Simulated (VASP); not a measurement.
# WS2 (Tungstenite) (P6_3/mmc) in VASP: further runs

One crystal, WS2 (Tungstenite), is run at these levels: PBE+D3(BJ); tasks: relaxation of cell and atoms.

All numbers are computed with VASP 6.6.1; they aren't measurements. Logs are shortened: lines on timing, memory, paths and dates and some standing lists are left out, and cuts for length are marked.

**1. The structure**

Symmetry: P6_3/mmc, No. 194, hexagonal system. Conventional cell: a = 3.155 Å, b = 3.155 Å, c = 12.141 Å, α = 90.00°, β = 90.00°, γ = 120.00°. Around W (site symmetry -6m2) lie 6 S at 2.41 Å. S (site symmetry 3m) is surrounded by 3 W at 2.41 Å.

**2. Relaxation of cell and atoms, PBE+D3(BJ)**

Input file INCAR:

```
SYSTEM = WS2
PREC = Accurate
ENCUT = 600
EDIFF = 1E-7
ISMEAR = 0
SIGMA = 0.03
LREAL = .FALSE.
LASPH = .TRUE.
NELM = 80
ALGO = Normal
ISIF = 3
LWAVE = .FALSE.
LCHARG = .FALSE.
GGA = PE
IVDW = 12
IBRION = 2
NSW = 90
EDIFFG = -0.005
KPAR = 2
```

Input file KPOINTS:

```
Automatic mesh
0
G
  12 12 3
  0 0 0
```

Input file POSCAR:

```
WS2                                     
1.0
    3.1550967586      0.0000000000      0.0000000000
   -1.5775483793      2.7323939444      0.0000000000
   -0.0000000000      0.0000000000     12.1413677971
  W               S             
     2     4
Direct
     0.3333333332999970    0.6666666667000030    0.2500000000000000
     0.6666666667000030    0.3333333332999970    0.7500000000000000
     0.3333333332999970    0.6666666667000030    0.6203170826951161
     0.6666666667000030    0.3333333332999970    0.1203170826951162
     0.3333333332999970    0.6666666667000030    0.8796829173048839
     0.6666666667000030    0.3333333332999970    0.3796829173048837
```

Potentials or basis: VASP PAW PBE potentials, release 64 (W_sv, S).

Started as:

```sh
> cat potpaw_PBE.64/W_sv/POTCAR potpaw_PBE.64/S/POTCAR > POTCAR
> mpirun -np 2 vasp_std > vasp.out
```

OUTCAR:

```text
SYSTEM = WS2
   PREC = Accurate
   ENCUT = 600
   EDIFF = 1E-7
   ISMEAR = 0
   LREAL = .FALSE.
   LASPH = .TRUE.
   NELM = 80
   ISIF = 3
   GGA = PE
   IVDW = 12
   IBRION = 2
   NSW = 90
   EDIFFG = -0.005
 IVDW          = 12

 ion  position               nearest neighbor table
   1  0.333  0.667  0.250-   4 2.41   6 2.41   4 2.41   6 2.41   4 2.41   6 2.41
   2  0.667  0.333  0.750-   3 2.41   5 2.41   3 2.41   5 2.41   3 2.41   5 2.41
   3  0.333  0.667  0.620-   2 2.41   2 2.41   2 2.41
   4  0.667  0.333  0.120-   1 2.41   1 2.41   1 2.41
   5  0.333  0.667  0.880-   2 2.41   2 2.41   2 2.41
   6  0.667  0.333  0.380-   1 2.41   1 2.41   1 2.41

  LATTYP: Found a hexagonal cell.
 ALAT       =     3.1550967586
 C/A-ratio  =     3.8481760548

  Lattice vectors:

 A1 = (   3.1550967586,   0.0000000000,   0.0000000000)
 A2 = (  -1.5775483793,   2.7323939444,   0.0000000000)
 A3 = (   0.0000000000,   0.0000000000,  12.1413677971)

Analysis of symmetry for initial positions (statically):
=====================================================================
 Subroutine PRICEL returns:
 Original cell was already a primitive cell.

 Routine SETGRP: Setting up the symmetry group for a
 hexagonal supercell.

 Subroutine GETGRP returns: Found 24 space group operations
 (whereof 12 operations were pure point group operations)
 out of a pool of 24 trial point group operations.

The static configuration has the point symmetry D_3d.
 The point group associated with its full space group is D_6h.

Analysis of symmetry for dynamics (positions and initial velocities):
=====================================================================
 Subroutine PRICEL returns:
 Original cell was already a primitive cell.

 Routine SETGRP: Setting up the symmetry group for a
 hexagonal supercell.

 Subroutine GETGRP returns: Found 24 space group operations
 (whereof 12 operations were pure point group operations)
 out of a pool of 24 trial point group operations.

The dynamic configuration has the point symmetry D_3d.
 The point group associated with its full space group is D_6h.

 Subroutine INISYM returns: Found 24 space group operations
 (whereof 12 operations are pure point group operations),
 and found     1 'primitive' translations

----------------------------------------------------------------------------------------

                                     Primitive cell

  volume of cell :     104.6703

  direct lattice vectors                    reciprocal lattice vectors
     3.155096759  0.000000000  0.000000000     0.316947491  0.182989719  0.000000000
    -1.577548379  2.732393944  0.000000000     0.000000000  0.365979438  0.000000000
     0.000000000  0.000000000 12.141367797     0.000000000  0.000000000  0.082363043

  length of vectors
     3.155096759  3.155096759 12.141367797     0.365979438  0.365979438  0.082363043

  position of ions in fractional coordinates (direct lattice)
     0.333333333  0.666666667  0.250000000
     0.666666667  0.333333333  0.750000000
     0.333333333  0.666666667  0.620317083
     0.666666667  0.333333333  0.120317083
     0.333333333  0.666666667  0.879682917
     0.666666667  0.333333333  0.379682917

  ion indices of the primitive-cell ions
   primitive index   ion index
                 1           1
                 2           2
                 3           3
                 4           4
                 5           5
                 6           6

----------------------------------------------------------------------------------------

 KPOINTS: Automatic mesh

Automatic generation of k-mesh.
 Grid dimensions read from file:
 generate k-points for:   12   12    3

 Generating k-lattice:

  Cartesian coordinates                     Fractional coordinates (reciprocal lattice)
     0.026412291  0.015249143  0.000000000     0.083333333  0.000000000  0.000000000
     0.000000000  0.030498286  0.000000000     0.000000000  0.083333333  0.000000000
     0.000000000  0.000000000  0.027454348     0.000000000  0.000000000  0.333333333

  Length of vectors
     0.030498286  0.030498286  0.027454348

  Shift w.r.t. Gamma in fractional coordinates (k-lattice)
     0.000000000  0.000000000  0.000000000

 Subroutine IBZKPT returns following result:
 ===========================================

 Found     38 irreducible k-points:

 Following reciprocal coordinates:
            Coordinates               Weight
  0.000000  0.000000  0.000000      1.000000
  0.083333  0.000000  0.000000      6.000000
  0.166667  0.000000  0.000000      6.000000
  0.250000  0.000000  0.000000      6.000000
  0.333333  0.000000  0.000000      6.000000
  0.416667 -0.000000  0.000000      6.000000
[... 16 lines left out ...]
  0.250000  0.000000  0.333333     12.000000
  0.333333  0.000000  0.333333     12.000000
 [... further k-points ...]
   k-points           NKPTS =     38   k-points in BZ     NKDIM =     38   number of bands    NBANDS=     31
   number of dos      NEDOS =    301   number of ions     NIONS =      6
   total plane-waves  NPLWV =  76832
   dimension x,y,z NGX =    28 NGY =   28 NGZ =   98
   dimension x,y,z NGXF=    56 NGYF=   56 NGZF=  196
   ions per type =               2   4
   NGX,Y,Z   is equivalent  to a cutoff of  14.75, 14.75, 13.42 a.u.
   NGXF,Y,Z  is equivalent  to a cutoff of  29.51, 29.51, 26.84 a.u.
 SYSTEM =  WS2
   PREC   = accura    normal or accurate (medium, high low for compatibility)
   ISTART =      0    job   : 0-new  1-cont  2-samecut
   ICHARG =      2    charge: 1-file 2-atom 10-const
   ISPIN  =      1    spin polarized calculation?
   LNONCOLLINEAR =      F non collinear calculations
   LSORBIT =      F    spin-orbit coupling
   LASPH  =      T    aspherical Exc in radial PAW
   ENCUT  =  600.0 eV  44.10 Ry    6.64 a.u.   6.30  6.30 24.25*2*pi/ulx,y,z
   NELM   =     80;   NELMIN=  2; NELMDL= -5     # of ELM steps
   EDIFF  = 0.1E-06   stopping-criterion for ELM
   LREAL  =      F    real-space projection
   EDIFFG = -.5E-02   stopping-criterion for IOM
   NSW    =     90    number of steps for IOM
   IBRION =      2    ionic relax: 0-MD 1-quasi-New 2-CG
   NFREE  =      1    steps in history (QN), initial steepest desc. (CG)
   ISIF   =      3    stress and relaxation
   ISYM   =      2    0-nonsym 1-usesym 2-fastsym
   POTIM  = 0.5000    time-step for ionic-motion
   TEBEG  =    0.0;   TEEND  =   0.0 temperature during run
   PSTRESS=    0.0 pullay stress
   NELECT =      52.0000    total number of electrons
   NUPDOWN=      -1.0000    fix difference up-down
   EMIN   =  10.00;   EMAX   =-10.00  energy-range for DOS
   EFERMI =   0.00;   METHOD = LEGACY
   ISMEAR =     0;   SIGMA  =   0.03  broadening in eV -4-tet -1-fermi 0-gaus
   EFERMI_NEDOS =   21; number of points for ismear=-14 and -15
   IALGO  =     38    algorithm
   IMIX   =      4    mixing-type and parameters
     AMIX     =   0.40;   BMIX     =  1.00
     AMIX_MAG =   1.60;   BMIX_MAG =  1.00
  volume/ion in A,a.u.               =      17.45       117.73
  Fermi-wavevector in a.u.,A,eV,Ry     =   1.296586  2.450193 22.873242  1.681136
  Thomas-Fermi vector in A             =   2.428033
   LORBIT       =      0    0 simple, 1 ext, 2 COOP (PROOUT), +10 PAW based schemes
   GGA     = PE    functional components
   LHFCALC =     F    Hartree Fock is set to
   AEXX    =    0.0000 exact exchange contribution
   IVDW    =    12    specifies the selected vdW correction
   LEPSILON=     F    determine dielectric tensor
   LRPA    =     F    only Hartree local field effects (RPA)
 conjugate gradient relaxation of ions
 non-spin polarized calculation
 Gauss-broadening in eV      SIGMA  =   0.03
  energy-cutoff  :      600.00
  volume of cell :      104.67
 maximum number of plane-waves:      3505
 NGX is ok and might be reduce to    28
   NGX = 13   NGY = 13   NGZ = 49

--------------------------------------- Ionic step        1  -------------------------------------------

 number of electron      51.9999997 magnetization

 Free energy of the ion-electron system (eV)
  ---------------------------------------------------
  ext. energy  EPLUGINS =         0.00000000
  ---------------------------------------------------
  free energy    TOTEN  =       -47.19272818 eV

  energy without entropy =      -47.19272818  energy(sigma->0) =      -47.19272818

------------------------ aborting loop because EDIFF is reached ----------------------------------------

 Edisp (eV)   -2.60890

 E8    (eV) :    -1.0964

  FORCE on cell =-STRESS in cart. coord.  units (eV):
  Direction    XX          YY          ZZ          XY          YZ          ZX
  --------------------------------------------------------------------------------------
  -------------------------------------------------------------------------------------
  Total      -0.06528    -0.06528    -0.03142     0.00000     0.00000    -0.00000
  in kB      -0.99922    -0.99922    -0.48099     0.00000     0.00000    -0.00000
  external pressure =       -0.83 kB  Pullay stress =        0.00 kB
[... 201 lines left out ...]
  energy  without entropy=      -49.8016458150  energy(sigma->0) =      -49.80164582

--------------------------------------- Ionic step        6  -------------------------------------------

 number of electron      51.9999997 magnetization

 Free energy of the ion-electron system (eV)
  ---------------------------------------------------
  ext. energy  EPLUGINS =         0.00000000
  ---------------------------------------------------
  free energy    TOTEN  =       -47.19125000 eV

  energy without entropy =      -47.19125000  energy(sigma->0) =      -47.19125000

 E-fermi :   7.9222     XC(G=0): -11.0776

 val. band max:        7.7282666188   @ k =   0.0000   0.0000   0.0000
 cond. band min:       8.6354263003   @ k =   0.1667   0.1667   0.0000
 fundamental gap:      0.9071596815
 Fermi energy:         7.9222076800

 k-point     1 :       0.0000    0.0000    0.0000
  band No.  band energies     occupation
      1     -66.9205      2.00000
      2     -66.9205      2.00000
      3     -31.1779      2.00000
      4     -31.1778      2.00000
      5     -30.9999      2.00000
      6     -30.9999      2.00000
[... 805 lines left out ...]
     30       9.8830      0.00000
     31      10.7613      0.00000

 [... further k-points ...]

------------------------ aborting loop because EDIFF is reached ----------------------------------------

 Edisp (eV)   -2.61040

 E8    (eV) :    -1.0970

  FORCE on cell =-STRESS in cart. coord.  units (eV):
  Direction    XX          YY          ZZ          XY          YZ          ZX
  --------------------------------------------------------------------------------------
  -------------------------------------------------------------------------------------
  Total      -0.00676    -0.00676    -0.02055     0.00000    -0.00000     0.00000
  in kB      -0.10354    -0.10354    -0.31477     0.00000    -0.00000     0.00000
  external pressure =       -0.17 kB  Pullay stress =        0.00 kB
[... 21 lines left out ...]
  FREE ENERGIE OF THE ION-ELECTRON SYSTEM (eV)
  ---------------------------------------------------
  free  energy   TOTEN  =       -49.8016494189 eV

  energy  without entropy=      -49.8016494189  energy(sigma->0) =      -49.80164942

 reached required accuracy - stopping structural energy minimisation
```

It took 2.7 min on 2 MPI ranks of Intel Xeon 6975P-C (Granite Rapids), shared host; peak memory 0.33 GiB.

What came out:

```yaml
Free_energy: -49.8016 eV
Relaxed_volume: 17.44 Å³/atom
Relaxed_cell: a = 3.154 Å, b = 3.154 Å, c = 12.142 Å, α = 90.00°, β = 90.00°, γ = 120.00°
Space_group_after_relaxing_to_0.05_Å: P6_3/mmc (No. 194)
Energy_gained_by_relaxing: 0.0 meV/atom
Ionic_steps: 6
Pressure_after_relaxing: 0.0 GPa
Band_gap_on_the_k_mesh: 0.91 eV, indirect (least direct gap 1.83 eV)
Dispersion_energy_per_atom: -0.435 eV
```

Final structure:
```
CELL_PARAMETERS angstrom
3.15410 0.00000 0.00000
-1.57705 2.73153 0.00000
0.00000 0.00000 12.14229
ATOMIC_POSITIONS crystal
W 0.33333 0.66667 0.25000
W 0.66667 0.33333 0.75000
S 0.33333 0.66667 0.62030
S 0.66667 0.33333 0.12030
S 0.33333 0.66667 0.87970
S 0.66667 0.33333 0.37970
```

Levels at points of the mesh, in eV from the valence-band top:
```csv
k point,band 22,band 23,band 24,band 25,band 26,band 27,band 28,band 29,band 30,band 31
"(0.00, 0.00, 0.00)",-2.20,-2.20,-1.42,-1.28,0.00,2.26,2.27,2.28,2.28,2.28
"(0.50, 0.00, 0.00)",-2.80,-2.03,-1.78,-1.78,-1.56,2.29,2.34,2.55,2.88,3.07
```

Caveat: spin-orbit coupling is left out, which moves the levels of the heavy elements; an odd mesh through Γ misses points on the zone boundary, where band edges often lie.

**3. Relaxation of cell and atoms, PBE+D3(BJ)**

This run uses another cell than the first one, of 18.24 Å³/atom, 1.046 times its volume.

Input file INCAR:

```
SYSTEM = WS2
PREC = Accurate ; ENCUT = 600
EDIFF = 1E-6 ; ISMEAR = 0
SIGMA = 0.03 ; LREAL = .False.
LASPH = .True. ; NELM = 80
ALGO = Normal ; ISIF = 3
LWAVE = .False. ; LCHARG = .False.
GGA = PE ; IVDW = 12
IBRION = 2 ; NSW = 90
EDIFFG = -0.01 ; KPAR = 4
```

Input file KPOINTS:

```
regular mesh
0
Gamma
  12 12 3
  0 0 0
```

Input file POSCAR:

```
WS2
1.0
    3.1800000000      0.0000000000      0.0000000000
   -1.5900000000      2.7539607840      0.0000000000
    0.0000000000      0.0000000000     12.5000000000
W S
2 4
Direct
    0.3333333333      0.6666666667      0.2500000000
    0.6666666667      0.3333333333      0.7500000000
    0.3333333333      0.6666666667      0.6250000000
    0.6666666667      0.3333333333      0.1250000000
    0.3333333333      0.6666666667      0.8750000000
    0.6666666667      0.3333333333      0.3750000000
```

Potentials or basis: VASP PAW PBE potentials, release 64 (W_sv, S).

Started as:

```sh
> cat potpaw_PBE.64/W_sv/POTCAR potpaw_PBE.64/S/POTCAR > POTCAR
> mpirun -np 4 vasp_std > vasp.out
```

It took 3.7 min on 4 MPI ranks of Intel Xeon 6975P-C (Granite Rapids), shared host; peak memory 0.37 GiB.

Results (log left out):

```yaml
Free_energy: -49.8022 eV
Relaxed_volume: 17.45 Å³/atom
Relaxed_cell: a = 3.155 Å, b = 3.155 Å, c = 12.141 Å, α = 90.00°, β = 90.00°, γ = 120.00°
Space_group_after_relaxing_to_0.05_Å: P6_3/mmc (No. 194)
Energy_gained_by_relaxing: 5.5 meV/atom
Ionic_steps: 12
Pressure_after_relaxing: -0.1 GPa
Band_gap_on_the_k_mesh: 0.91 eV, indirect (least direct gap 1.83 eV)
Dispersion_energy_per_atom: -0.435 eV
```

Step by step:
```tsv
step	energy change (eV)	largest force (eV/Å)	pressure (GPa)	volume (Å³)
1	0.0000	0.1376	-1.52	109.47
2	-0.0075	0.3287	1.82	106.74
3	-0.0119	0.2556	0.51	107.76
4	-0.0146	0.0716	-0.68	107.53
5	-0.0164	0.0531	-0.22	107.62
6	-0.0201	0.0478	-0.21	107.24
7	-0.0288	0.0341	-0.15	106.08
8	-0.0309	0.0028	0.17	103.77
9	-0.0329	0.0242	0.02	104.82
10	-0.0329	0.0218	0.03	104.68
11	-0.0325	0.0731	-0.38	104.65
12	-0.0330	0.0017	-0.07	104.67
```

Final structure:
```cif
data_structure
_symmetry_space_group_name_H-M 'P 1'
_symmetry_Int_Tables_number 1
_cell_length_a 3.1551
_cell_length_b 3.1551
_cell_length_c 12.1414
_cell_angle_alpha 90.000
_cell_angle_beta 90.000
_cell_angle_gamma 120.000
_cell_volume 104.67
loop_
_atom_site_label
_atom_site_type_symbol
_atom_site_fract_x
_atom_site_fract_y
_atom_site_fract_z
_atom_site_occupancy
W1 W 0.33333 0.66667 0.25000 1
W2 W 0.66667 0.33333 0.75000 1
S1 S 0.33333 0.66667 0.62032 1
S2 S 0.66667 0.33333 0.12032 1
S3 S 0.33333 0.66667 0.87968 1
S4 S 0.66667 0.33333 0.37968 1
```

Levels at points of the mesh, in eV from the valence-band top:
```tsv
k point	band 24	band 25	band 26	band 27	band 28	band 29
(0.00, 0.00, 0.00)	-1.42	-1.28	0.00	2.26	2.26	2.27
(0.50, 0.00, 0.00)	-1.78	-1.78	-1.56	2.28	2.33	2.54
```

Caveat: spin-orbit coupling is left out, which moves the levels of the heavy elements; an odd mesh through Γ misses points on the zone boundary, where band edges often lie. A hybrid or GW would open this gap; PBE tends to underestimate it.

**4. Relaxation of cell and atoms, PBE+D3(BJ)**

Input file INCAR:

```
SYSTEM = WS2
PREC = Accurate ; ENCUT = 600
EDIFF = 1E-7 ; ISMEAR = 0
SIGMA = 0.03 ; LREAL = .False.
LASPH = .True. ; NELM = 80
ALGO = Normal ; ISIF = 3
LWAVE = .False. ; LCHARG = .False.
GGA = PE ; IVDW = 12
IBRION = 2 ; NSW = 90
EDIFFG = -0.005 ; KPAR = 4
```

KPOINTS is that of step 3.

Input file POSCAR:

```
WS2                                     
1.0
    3.1550967595     -0.0000000000     -0.0000000000
   -1.5775483798      2.7323939451      0.0000000000
   -0.0000000000      0.0000000000     12.1413678055
  W               S             
     2     4
Direct
     0.3333333332999970    0.6666666667000030    0.2500000000000000
     0.6666666667000030    0.3333333332999970    0.7500000000000000
     0.3333333332999970    0.6666666667000030    0.6203170821198051
     0.6666666667000030    0.3333333332999970    0.1203170821198051
     0.3333333332999970    0.6666666667000030    0.8796829178801949
     0.6666666667000030    0.3333333332999970    0.3796829178801949
```

Started as:

```sh
> cat potpaw_PBE.64/W_sv/POTCAR potpaw_PBE.64/S/POTCAR > POTCAR
> mpirun -np 4 vasp_std > vasp.out
```

Wall time 95 s (4 MPI ranks of Intel Xeon 6975P-C (Granite Rapids), shared host); peak memory 0.36 GiB.

It converged, with:

| Property | Result |
| --- | --- |
| Free energy | -49.8016 eV |
| Relaxed volume | 17.44 Å³/atom |
| Relaxed cell | a = 3.154 Å, b = 3.154 Å, c = 12.142 Å, α = 90.00°, β = 90.00°, γ = 120.00° |
| Space group after relaxing (to 0.05 Å) | P6_3/mmc (No. 194) |
| Energy gained by relaxing | 0.0 meV/atom |
| Ionic steps | 6 |
| Pressure after relaxing | 0.0 GPa |
| Band gap on the k mesh | 0.91 eV, indirect (least direct gap 1.83 eV) |
| Dispersion energy per atom | -0.435 eV |

Final structure:
```
W S
1.0
     3.15410    0.00000    0.00000
    -1.57705    2.73153    0.00000
     0.00000    0.00000   12.14229
W S
2 4
Direct
  0.33333 0.66667 0.25000
  0.66667 0.33333 0.75000
  0.33333 0.66667 0.62030
  0.66667 0.33333 0.12030
  0.33333 0.66667 0.87970
  0.66667 0.33333 0.37970
```

Levels at points of the mesh, in eV from the valence-band top:
```tsv
k point	band 23	band 24	band 25	band 26	band 27	band 28	band 29	band 30
(0.00, 0.00, 0.00)	-2.20	-1.42	-1.28	0.00	2.26	2.27	2.28	2.28
(0.50, 0.00, 0.00)	-2.03	-1.78	-1.78	-1.56	2.29	2.34	2.55	2.88
```

Caveat: spin-orbit coupling is left out, which moves the levels of the heavy elements; an odd mesh through Γ misses points on the zone boundary, where band edges often lie. Expect the measured gap to be larger: semilocal functionals such as PBE lack the derivative discontinuity.

[end of part 1 of 2]
